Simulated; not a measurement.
**Sensitivity of the gradients in LiGaH4 to the input**

Cell: a Materials Project structure (computed, not necessarily an observed phase).

Space group P2_1/c (No. 14); a = 4.8831, b = 7.8366, c = 8.0283 Å, β = 112.77°.

| site | Wyckoff | site symmetry | x | y | z |
| --- | --- | --- | --- | --- | --- |
| Li | 4e | 1 | 0.4208 | 0.4600 | 0.6775 |
| Ga | 4e | 1 | 0.1591 | 0.7943 | 0.4329 |
| H9 | 4e | 1 | 0.8040 | 0.1051 | 0.7293 |
| H13 | 4e | 1 | 0.6358 | 0.3761 | 0.5237 |
| H17 | 4e | 1 | 0.2621 | 0.9083 | 0.6101 |
| H21 | 4e | 1 | 0.8229 | 0.7350 | 0.3767 |

One atom of each set is listed.

Reference run. The numbers come from a DFT calculation (PBE, plane waves and PAW, scalar-relativistic, 420 eV cutoff, Γ-centred 6×4×4 k-points, Fermi–Dirac smearing 0.02 eV).

Task: The input is changed as follows: `scf.eigensolver.kind`: not typed → davidson; `basis.ecutwfc`: not typed → 400 eV. What happens to V_zz (10²¹ V/m²) and η?

Result: 

| site | V_zz reference | η reference | V_zz changed | η changed |
| --- | --- | --- | --- | --- |
| Li | 0.045 | 0.08 | 0.046 | 0.17 |
| Ga | 3.20 | 0.11 | 3.20 | 0.11 |
| H9 | 1.18 | 0.04 | 1.18 | 0.04 |
| H13 | 0.91 | 0.35 | 0.91 | 0.35 |
| H17 | 1.20 | 0.09 | 1.20 | 0.09 |
| H21 | 1.14 | 0.10 | 1.14 | 0.10 |

No V_zz moves by more than 0.01. SCF iterations: 6 and 6. New warnings: cutoff below recommended. In the changed run the cutoff of 400 eV lies below the one recommended for these PAW files, yet the gradients stay close to the reference.

Timing: of two timed runs behind this (inputs of 24 atoms), the shorter took 48 s of wall time and the longer 59 s, on one thread of Arm Neoverse V2. Launch command: `dft run input.yaml --threads 1 --pin off --max-ram 2560MiB --backend cpu --events-out ev --progress --plain --runs-dir out`. The hosts were shared with other jobs. The program was a development build.
